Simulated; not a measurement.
Crystal: CuO.

```
Cu O
1.0
     4.16094    0.00000    0.00000
     0.00000    4.16094    0.00000
     0.00000    0.00000    3.88764
Cu O
3 3
Direct
  0.50000 0.00000 0.50000
  0.00000 0.50000 0.50000
  0.00000 0.00000 0.00000
  0.00000 0.00000 0.50000
  0.50000 0.00000 0.00000
  0.00000 0.50000 0.00000
```

Measurements of this composition are mostly on another form, of space group No. 15.

Base run:

* Program: an electronic-structure code
* Functional: PBEsol
* Potentials or basis: built-in PAW
* Cutoff: 420 eV (not typed: the program's choice for these potentials)
* k mesh: 7 × 7 × 7
* Occupations: fermi-dirac, width 0.05 eV
* Spin: no spin polarisation

Its results: band gap on the k mesh none (metal or under the smearing width); pressure -5.5 GPa.

Problem. The run is repeated on the same cell with these changes: functional from PBEsol to RPBE. What comes out?

Solution. Band gap on the k mesh none (metal or under the smearing width); pressure 6.7 GPa.

RPBE binds less tightly than PBEsol, so the same cell stands under more pressure.

Caveats: an odd number of electrons without spin polarisation forces a metal; a magnetic or distorted state may lie lower; the run has no spin polarisation; semilocal functionals often make such compounds metallic where correlation or magnetic order opens a gap, which also shifts bond lengths; the PAW data sets come from PBE, with cores solved anew for the run's functional, which leaves a small shift of forces and pressure.

Of two timed runs behind this (inputs of 6 atoms), the shorter took 13 s of wall time and the longer 15 s, on 2 threads of Arm Neoverse V2. Launch command: `dft run input.yaml --threads 2 --pin off --max-ram 5632MiB --backend cpu --events-out ev --progress --plain --runs-dir out`. The hosts were shared with other jobs. The program was a development build.
